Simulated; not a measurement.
Orbital-resolved density of states of TaRu

```yaml
crystal:
  lattice:
    - [3.17884, 0.00000, 0.00000]
    - [0.00000, 3.17884, 0.00000]
    - [0.00000, 0.00000, 3.17884]
  atoms:
    - { symbol: Ta, position: [0.50000, 0.50000, 0.50000] }
    - { symbol: Ru, position: [0.00000, 0.00000, 0.00000] }
```

Atoms are numbered in the order listed.

The cell is the one relaxed in the Materials Project (mp-12110), not relaxed further here; entries there can be hypothetical.

Spin polarisation is left out, and whether a magnetic state lies lower isn't shown here.

No spin–orbit coupling, which matters for the heavy atoms here.

Computed with DFT, r2SCAN, all-electron LAPW, scalar-relativistic.

Settings: a Γ-centred 11×11×11 k mesh, Fermi–Dirac smearing of 0.03 eV, basis error target 1 meV/atom, no spin polarisation.

States per eV for one atom of each kind, in 0.4 eV bins named by their centres, from the Fermi level, projected on a minimal set of Löwdin-orthogonalised atomic shells; orbitals are real harmonics on the Cartesian axes, equal curves share a column, and empty bins are left out, as is all above 7.9 eV, near the top of the computed bands.

Ta1 5d:

```
# E all dz2=dx2-y2 dxz=dyz=dxy
-7.9 0.01 0.00 0.00
-7.5 0.01 0.00 0.00
-7.1 0.02 0.01 0.00
-6.7 0.06 0.02 0.01
-6.3 0.28 0.10 0.03
-5.9 0.55 0.16 0.08
-5.5 0.63 0.16 0.11
-5.1 0.94 0.24 0.16
-4.7 0.59 0.12 0.12
-4.3 0.78 0.12 0.18
-3.9 1.02 0.12 0.26
-3.5 0.62 0.07 0.16
-3.1 0.84 0.09 0.22
-2.7 0.87 0.10 0.22
-2.3 0.52 0.07 0.12
-1.9 0.19 0.03 0.04
-1.5 0.18 0.06 0.02
-1.1 0.17 0.07 0.01
-0.7 0.23 0.10 0.01
-0.3 0.46 0.16 0.04
0.1 1.67 0.23 0.40
0.5 1.92 0.34 0.41
0.9 1.52 0.35 0.27
1.3 1.87 0.52 0.27
1.7 0.89 0.21 0.16
2.1 0.62 0.12 0.13
2.5 0.59 0.10 0.13
2.9 0.98 0.15 0.23
3.3 1.55 0.24 0.35
3.7 1.44 0.27 0.30
4.1 0.78 0.19 0.14
4.5 0.23 0.05 0.04
4.9 0.36 0.13 0.03
5.3 0.26 0.08 0.03
5.7 0.18 0.05 0.03
6.1 0.14 0.03 0.02
6.5 0.10 0.02 0.02
6.9 0.07 0.02 0.01
7.3 0.05 0.01 0.01
7.7 0.04 0.01 0.01
```

Ru2 4d:

```
# E all dz2=dx2-y2 dxz=dyz=dxy
-7.5 0.01 0.00 0.00
-7.1 0.02 0.00 0.01
-6.7 0.07 0.00 0.02
-6.3 0.47 0.02 0.14
-5.9 0.78 0.16 0.16
-5.5 1.01 0.30 0.14
-5.1 1.49 0.53 0.14
-4.7 0.82 0.27 0.10
-4.3 2.12 0.27 0.53
-3.9 2.39 0.36 0.56
-3.5 1.57 0.14 0.43
-3.1 2.45 0.25 0.65
-2.7 1.90 0.19 0.51
-2.3 1.29 0.12 0.35
-1.9 0.42 0.07 0.09
-1.5 0.20 0.05 0.03
-1.1 0.17 0.05 0.02
-0.7 0.15 0.03 0.03
-0.3 0.48 0.18 0.04
0.1 1.75 0.79 0.06
0.5 1.30 0.53 0.08
0.9 0.81 0.29 0.07
1.3 0.88 0.31 0.09
1.7 0.29 0.05 0.06
2.1 0.17 0.01 0.05
2.5 0.15 0.00 0.05
2.9 0.23 0.00 0.07
3.3 0.39 0.00 0.13
3.7 0.36 0.00 0.12
4.1 0.19 0.00 0.06
4.5 0.07 0.00 0.02
4.9 0.05 0.00 0.02
5.3 0.05 0.00 0.02
5.7 0.04 0.00 0.01
6.1 0.04 0.00 0.01
6.5 0.03 0.00 0.01
6.9 0.03 0.00 0.01
7.3 0.02 0.00 0.01
7.7 0.01 0.00 0.00
```

Ta1 6s:

```
# E all
-9.1 0.02
-8.7 0.04
-8.3 0.06
-7.9 0.08
-7.5 0.10
-7.1 0.13
-6.7 0.17
-6.3 0.33
-5.9 0.35
-5.5 0.12
-5.1 0.07
-4.7 0.02
-3.9 0.01
-3.5 0.02
-3.1 0.08
-2.7 0.14
-2.3 0.12
-1.9 0.06
-1.5 0.04
-1.1 0.03
-0.7 0.01
-0.3 0.02
0.1 0.08
0.5 0.05
0.9 0.03
1.3 0.02
1.7 0.02
2.1 0.02
2.5 0.02
2.9 0.02
3.3 0.04
3.7 0.04
4.1 0.04
4.5 0.10
4.9 0.23
5.3 0.18
5.7 0.15
6.1 0.14
6.5 0.12
6.9 0.11
7.3 0.09
7.7 0.06
```

Ru2 5s:

```
# E all
-9.1 0.02
-8.7 0.04
-8.3 0.06
-7.9 0.07
-7.5 0.09
-7.1 0.11
-6.7 0.13
-6.3 0.16
-5.9 0.16
-5.5 0.11
-5.1 0.23
-4.7 0.08
-4.3 0.02
-3.9 0.04
-3.5 0.05
-3.1 0.17
-2.7 0.10
-2.3 0.07
-1.9 0.04
-1.5 0.03
-1.1 0.02
-0.7 0.01
-0.3 0.01
0.1 0.05
0.5 0.06
0.9 0.10
1.3 0.22
1.7 0.06
2.1 0.04
2.5 0.03
2.9 0.03
3.3 0.04
3.7 0.03
4.1 0.03
4.5 0.03
4.9 0.06
5.3 0.07
5.7 0.07
6.1 0.06
6.5 0.06
6.9 0.05
7.3 0.05
7.7 0.07
```

Run time: the run behind this (2 atoms in its input) took 48 s of wall time on one thread (processor not recorded). The command was `dft run input.yaml --threads 1 --pin off --max-ram 2048MiB --backend cpu --events-out ev --progress --plain --runs-dir out`. The program was a development build.
